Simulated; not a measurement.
# Gradients around a point defect in CaF2 with sulfur replacing F

Defect: sulfur replacing F, cell charge -1, 24 atoms; a supercell of CaF2 (fluorite type, Fm-3m) built from a computed structure from the Materials Project (it need not be an observed phase), with all atoms left at the host's positions.

```cif
data_Ca8SF15
_symmetry_space_group_name_H-M 'F-43m'
_symmetry_Int_Tables_number 216
_cell_length_a 11.0321
_cell_length_b 11.0321
_cell_length_c 11.0321
_cell_angle_alpha 90.000
_cell_angle_beta 90.000
_cell_angle_gamma 90.000
loop_
_atom_site_label
_atom_site_type_symbol
_atom_site_symmetry_multiplicity
_atom_site_Wyckoff_symbol
_atom_site_fract_x
_atom_site_fract_y
_atom_site_fract_z
Ca1 Ca 16 e 0.3750 0.1250 0.3750
Ca4 Ca 16 e 0.8750 0.8750 0.6250
S S 4 d 0.7500 0.7500 0.7500
F10 F 24 f 0.0000 0.7500 0.0000
F16 F 4 c 0.2500 0.2500 0.2500
F17 F 4 a 0.5000 0.0000 0.5000
F18 F 24 g 0.7500 0.0000 0.7500
F24 F 4 b 0.0000 0.5000 0.0000
```

One atom of each set is listed; the run and its k-mesh use a cell of 24 atoms with edges of 7.80, 7.80, 7.80 Å.

Computed with an electronic-structure code: DFT, PBE, plane waves and PAW, scalar-relativistic, 420 eV cutoff, Γ-centred 3×3×3 k-points, Fermi–Dirac smearing 0.01 eV, cell charge -1.

C_Q = eQV_zz/h, which is 24.18 MHz for Q = 1 b and V_zz = 10²¹ V/m²; η = (V_xx − V_yy)/V_zz.

Moments used: Q(33S) = -69.40 mb; Q(43Ca) = -40.80 mb. A dash for C_Q marks nuclei without such a moment.

(1) What gradients do the nuclei at and around the defect feel?

Answers

(1) The run is not spin-polarised.

```tsv
site	atoms alike	distance (Å)	to the next image (Å)	V_zz (10²¹ V/m²)	η	C_Q (MHz)
S	1	0.00	7.80	0.00	–	0
Ca4	4	2.39	6.01	-3.72	0.00	3.67
F18	6	2.76	6.17	-1.18	0.15	–
F10	6	3.90	3.90	-0.57	0.66	–
Ca1	4	4.57	4.57	0.31	0.00	-0.302
F17	1	4.78	4.78	0.00	–	–
F24	1	4.78	4.78	0.00	–	–
F16	1	5.52	5.52	0.00	–	–
```

In the pure host every site is cubic and has no gradient, so all of these come from the defect and its images.

The impurity has 4 Ca at 2.39 Å.

The defect repeats with the cell of 24 atoms, so it feels its images. F10, Ca1, F17, F24 and F16 lie about as near to a second image as to the first, so V_zz and η there (zeros too) aren't those beside a lone defect. A uniform background compensates the cell's charge. The neighbours have not yet relaxed around the defect (largest force 1.7 eV/Å), and relaxing can change the values around it severalfold.

The run behind this (24 atoms in its input) took 31 s of wall time on one thread of Arm Neoverse V1. The command was `dft run input.yaml --threads 1 --pin off --max-ram 2560MiB --backend cpu --events-out ev --progress --plain --runs-dir out`. The machine was shared with other jobs. The program was a development build.
